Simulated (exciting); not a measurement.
# Si (Fd-3m) in exciting: notebook, part 4 of 4

exciting sodium. Earlier steps stand in the parts before.

## Step 5: Real-space fields, acPBE (atoms moved at random, drawn with an rms of 0.15 Å)

input.xml

```xml
<input>
  <title>Si</title>
  <structure speciespath="./" tshift="false" cartesian="true">
    <crystal scale="7.2740828278">
      <basevect>0.000000000000 0.707106781190 0.707106781190</basevect>
      <basevect>0.707106781190 0.000000000000 0.707106781190</basevect>
      <basevect>0.707106781190 0.707106781190 0.000000000000</basevect>
    </crystal>
    <species speciesfile="Si.xml" rmt="2">
      <atom coord="5.232192148396 4.884400505284 5.215938519986"/>
      <atom coord="7.731233808496 7.993050958291 7.679366217074"/>
    </species>
  </structure>
  <groundstate do="fromscratch" ngridk="6 6 6" rgkmax="6.5" gmaxvr="14" lmaxapw="10" lmaxmat="10" lmaxvr="8" xctype="GGA_AC_PBE" stype="Fermi Dirac" swidth="0.005" nempty="25" ValenceRelativity="iora*" epsengy="1e-05" epspot="1e-05" maxscl="60" outputlevel="low" cfdamp="0.3"/>
  <properties>
    <chargedensityplot>
      <plot3d>
        <box grid="20 20 20">
          <origin coord="0 0 0"/>
          <point coord="1 0 0"/>
          <point coord="0 1 0"/>
          <point coord="0 0 1"/>
        </box>
      </plot3d>
    </chargedensityplot>
    <elfplot>
      <plot3d>
        <box grid="20 20 20">
          <origin coord="0 0 0"/>
          <point coord="1 0 0"/>
          <point coord="0 1 0"/>
          <point coord="0 0 1"/>
        </box>
      </plot3d>
    </elfplot>
    <exccplot>
      <plot3d>
        <box grid="20 20 20">
          <origin coord="0 0 0"/>
          <point coord="1 0 0"/>
          <point coord="0 1 0"/>
          <point coord="0 0 1"/>
        </box>
      </plot3d>
    </exccplot>
  </properties>
</input>
```

Potentials or basis: all-electron LAPW+lo, shipped species files, valence relativity iora*.

Started as:

```sh
$ OMP_NUM_THREADS=1 exciting_smp
```

INFO.OUT:

```text
================================================================================
EXCITING SODIUM started
[... 10 lines left out ...]

 Lattice vectors (cartesian) :
      0.0000000000      5.1435532945      5.1435532945
      5.1435532945      0.0000000000      5.1435532945
      5.1435532945      5.1435532945      0.0000000000

 Reciprocal lattice vectors (cartesian) :
     -0.6107825610      0.6107825610      0.6107825610
      0.6107825610     -0.6107825610      0.6107825610
      0.6107825610      0.6107825610     -0.6107825610

 Unit cell volume                           :     272.1571371848
 Brillouin zone volume                      :       0.9114227759

 Species :    1 (Si)
     parameters loaded from                 :    Si.xml
     name                                   :    silicon

     atomic positions (cartesian) :
       1 :   5.23219215  4.88440051  5.21593852
       2 :   7.73123381  7.99305096  7.67936622

 Total number of atoms per unit cell        :       2

 Spin treatment                             :    spin-unpolarised

 Number of Bravais lattice symmetries       :      48
 Number of crystal symmetries               :       1

 k-point grid                               :       6    6    6
 Total number of k-points                   :     216
 k-point set is reduced with crystal symmetries

 R^MT_min * |G+k|_max (rgkmax)              :       6.50000000

 G-vector grid sizes                        :      36    36    36
 Total number of G-vectors                  :   12627

 Total nuclear charge                       :     -28.00000000
 Total electronic charge                    :      28.00000000

 Number of empty states                     :      25
 Total number of valence states             :      30

 Exchange-correlation type                  :     300
     acPBE (asymptotically corrected PBE), arXiv:1409.4834 (2014)
     Generalised gradient approximation (GGA)

 Smearing scheme                            :    Fermi-Dirac
 Smearing width                             :       0.00500000

++++++++++++++++++++++++++++++++++++++++++++++++++++++++++++++++++++++++++++++++
+ Ending initialization                                                        +
++++++++++++++++++++++++++++++++++++++++++++++++++++++++++++++++++++++++++++++++

********************************************************************************
* Groundstate module started                                                   *
********************************************************************************
 Output level for this task is set to low

++++++++++++++++++++++++++++++++++++++++++++++++++++++++++++++++++++++++++++++++
[... 5 lines left out ...]
+ SCF iteration number :    1                                                  +
++++++++++++++++++++++++++++++++++++++++++++++++++++++++++++++++++++++++++++++++
 Total energy                               :      -581.85522785
 _______________________________________________________________
 Fermi energy                               :         0.20285960
 DOS at Fermi energy (states/Ha/cell)       :         9.05132259
 Electron charge: Core leakage              :         0.00743391

++++++++++++++++++++++++++++++++++++++++++++++++++++++++++++++++++++++++++++++++
+ SCF iteration number :    2                                                  +
++++++++++++++++++++++++++++++++++++++++++++++++++++++++++++++++++++++++++++++++
 Total energy                               :      -581.29821030
 _______________________________________________________________
 Fermi energy                               :         0.20616777
 DOS at Fermi energy (states/Ha/cell)       :         9.34730626
 Electron charge: Core leakage              :         0.00748687

 RMS change in effective potential (target) :  0.851194E-01  ( 0.100000E-04)
 Absolute change in total energy   (target) :  0.557018      ( 0.100000E-04)
 Charge distance                   (target) :  0.262937E-02  ( 0.100000E-04)

++++++++++++++++++++++++++++++++++++++++++++++++++++++++++++++++++++++++++++++++
+ SCF iteration number :    3                                                  +
++++++++++++++++++++++++++++++++++++++++++++++++++++++++++++++++++++++++++++++++
 Total energy                               :      -580.92047020
 _______________________________________________________________
 Fermi energy                               :         0.20853002
 DOS at Fermi energy (states/Ha/cell)       :         9.58409774
 Electron charge: Core leakage              :         0.00751617

 RMS change in effective potential (target) :  0.625541E-01  ( 0.100000E-04)
 Absolute change in total energy   (target) :  0.377740      ( 0.100000E-04)
 Charge distance                   (target) :  0.193915E-02  ( 0.100000E-04)

++++++++++++++++++++++++++++++++++++++++++++++++++++++++++++++++++++++++++++++++
+ SCF iteration number :    4                                                  +
++++++++++++++++++++++++++++++++++++++++++++++++++++++++++++++++++++++++++++++++
 Total energy                               :      -580.68867489
 _______________________________________________________________
 Fermi energy                               :         0.21129433
 DOS at Fermi energy (states/Ha/cell)       :         9.89632718
 Electron charge: Core leakage              :         0.00746309

 RMS change in effective potential (target) :  0.440347E-02  ( 0.100000E-04)
 Absolute change in total energy   (target) :  0.231795      ( 0.100000E-04)
 Charge distance                   (target) :  0.280286E-02  ( 0.100000E-04)

++++++++++++++++++++++++++++++++++++++++++++++++++++++++++++++++++++++++++++++++
+ SCF iteration number :    5                                                  +
++++++++++++++++++++++++++++++++++++++++++++++++++++++++++++++++++++++++++++++++
 Total energy                               :      -580.41488157
 _______________________________________________________________
 Fermi energy                               :         0.21232746
 DOS at Fermi energy (states/Ha/cell)       :        10.00095024
 Electron charge: Core leakage              :         0.00751267

 RMS change in effective potential (target) :  0.549307E-03  ( 0.100000E-04)
 Absolute change in total energy   (target) :  0.273793      ( 0.100000E-04)
 Charge distance                   (target) :  0.839638E-03  ( 0.100000E-04)

++++++++++++++++++++++++++++++++++++++++++++++++++++++++++++++++++++++++++++++++
+ SCF iteration number :    6                                                  +
++++++++++++++++++++++++++++++++++++++++++++++++++++++++++++++++++++++++++++++++
 Total energy                               :      -580.44114105
 _______________________________________________________________
 Fermi energy                               :         0.21233112
 DOS at Fermi energy (states/Ha/cell)       :        10.00260906
 Electron charge: Core leakage              :         0.00750626

 RMS change in effective potential (target) :  0.656677E-04  ( 0.100000E-04)
 Absolute change in total energy   (target) :  0.262595E-01  ( 0.100000E-04)
 Charge distance                   (target) :  0.829627E-04  ( 0.100000E-04)

++++++++++++++++++++++++++++++++++++++++++++++++++++++++++++++++++++++++++++++++
+ SCF iteration number :    7                                                  +
++++++++++++++++++++++++++++++++++++++++++++++++++++++++++++++++++++++++++++++++
 Total energy                               :      -580.44238051
 _______________________________________________________________
 Fermi energy                               :         0.21229971
 DOS at Fermi energy (states/Ha/cell)       :         9.99795975
 Electron charge: Core leakage              :         0.00750647

 RMS change in effective potential (target) :  0.673203E-05  ( 0.100000E-04)
 Absolute change in total energy   (target) :  0.123946E-02  ( 0.100000E-04)
 Charge distance                   (target) :  0.253185E-04  ( 0.100000E-04)

++++++++++++++++++++++++++++++++++++++++++++++++++++++++++++++++++++++++++++++++
+ SCF iteration number :    8                                                  +
++++++++++++++++++++++++++++++++++++++++++++++++++++++++++++++++++++++++++++++++
 Total energy                               :      -580.44196902
 _______________________________________________________________
 Fermi energy                               :         0.21230091
 DOS at Fermi energy (states/Ha/cell)       :         9.99830938
 Electron charge: Core leakage              :         0.00750656

 RMS change in effective potential (target) :  0.154853E-05  ( 0.100000E-04)
 Absolute change in total energy   (target) :  0.411488E-03  ( 0.100000E-04)
 Charge distance                   (target) :  0.201750E-05  ( 0.100000E-04)

++++++++++++++++++++++++++++++++++++++++++++++++++++++++++++++++++++++++++++++++
+ SCF iteration number :    9                                                  +
++++++++++++++++++++++++++++++++++++++++++++++++++++++++++++++++++++++++++++++++
 Total energy                               :      -580.44196934
 _______________________________________________________________
 Fermi energy                               :         0.21230091
 DOS at Fermi energy (states/Ha/cell)       :         9.99823765
 Electron charge: Core leakage              :         0.00750656

 RMS change in effective potential (target) :  0.362540E-06  ( 0.100000E-04)
 Absolute change in total energy   (target) :  0.316078E-06  ( 0.100000E-04)
 Charge distance                   (target) :  0.742204E-06  ( 0.100000E-04)

++++++++++++++++++++++++++++++++++++++++++++++++++++++++++++++++++++++++++++++++
+ SCF iteration number :   10                                                  +
++++++++++++++++++++++++++++++++++++++++++++++++++++++++++++++++++++++++++++++++
 Total energy                               :      -580.44196951
 _______________________________________________________________
 Fermi energy                               :         0.21230093
 DOS at Fermi energy (states/Ha/cell)       :         9.99823665
 Electron charge: Core leakage              :         0.00750656

 RMS change in effective potential (target) :  0.161337E-06  ( 0.100000E-04)
 Absolute change in total energy   (target) :  0.168207E-06  ( 0.100000E-04)
 Charge distance                   (target) :  0.157882E-06  ( 0.100000E-04)

++++++++++++++++++++++++++++++++++++++++++++++++++++++++++++++++++++++++++++++++
| Convergency criteria checked for the last 2 iterations                       +
| Convergence targets achieved. Performing final SCF iteration                 +
++++++++++++++++++++++++++++++++++++++++++++++++++++++++++++++++++++++++++++++++
 Total energy                               :      -580.44196915
 _______________________________________________________________
 Fermi energy                               :         0.21230094
 DOS at Fermi energy (states/Ha/cell)       :         9.99824334
 Electron charge: Core leakage              :         0.00750656

++++++++++++++++++++++++++++++++++++++++++++++++++++++++++++++++++++++++++++++++
[... 12 lines left out ...]
| EXCITING SODIUM stopped                                                      =
================================================================================
```

Run time: 2.3 min. Hardware: 1 thread of Arm Neoverse V1, shared host; peak memory 0.13 GiB.

What came out:

```yaml
Free_energy: -15794.6522 eV
Band_gap_on_the_k_mesh: none (metal or under the smearing width)
Density_of_states_at_the_Fermi_level: 0.37 states/eV per cell
```

Caveat: the log's total energy holds no entropy term; the free energy is that total less TS from the occupations.

## Step 6: For comparison

An earlier run on the cell as given: functional PBE; potentials or basis all-electron LAPW+lo, shipped species files, valence relativity iora*; rgkmax 7.5; k mesh 8 × 8 × 8; occupations fermi-dirac, width 0.05 eV; no spin polarisation.

* Band gap on the k mesh: 0.63 eV, indirect (least direct gap 2.56 eV)
* All electrons inside the program's atomic spheres: Si 11.77 (radii Si 2.0 bohr)

## Step 7: The runs side by side

```csv
task,level,potentials or basis,spin,cell,k mesh,smearing,outputlevel,nempty,maxscl,DOS window about the Fermi level (Ha),reducebf,rgkmax,other keys,gap on the mesh (eV)
band structure,LDA-VWN,"all-electron LAPW+lo, shipped species files with second energy derivatives, valence relativity iora*",off,as given,8 × 8 × 8,methfessel-paxton 0.01 eV,normal,10,60,-,-,6.5,-,0.54
density of states,WC,"all-electron LAPW+lo, shipped species files, valence relativity iora*",off,as given,8 × 8 × 8,fermi-dirac 0.1 eV,high,10,60,"[-0.4, 0.4] Ha",-,6.5,-,0.54
electric field gradients,revPBE+D2,"all-electron LAPW+lo, shipped species files, valence relativity iora*","collinear, ferromagnetic start",as given,8 × 8 × 8,gaussian 0.05 eV,normal,20,90,-,0.5,7.5,-,0.67
real-space fields,acPBE,"all-electron LAPW+lo, shipped species files, valence relativity iora*",off,"atoms moved at random, drawn with an rms of 0.15 Å",6 × 6 × 6,fermi-dirac 0.136057 eV,low,25,60,-,-,6.5,swidth = 0.005; nempty = 25; cfdamp = 0.3,none
single point,PBE,"all-electron LAPW+lo, shipped species files, valence relativity iora*",off,as given,8 × 8 × 8,fermi-dirac 0.05 eV,-,10,60,-,-,7.5,-,0.63
```

Caveats: the free energy is that total less TS from the occupations (some runs); the dispersion energy is computed afterwards and isn't part of the total energy (some runs); EFG.OUT prints the tensor in atomic units and with the sign opposite to the usual one (some runs).

Compare energies only between runs with the same functional and basis.
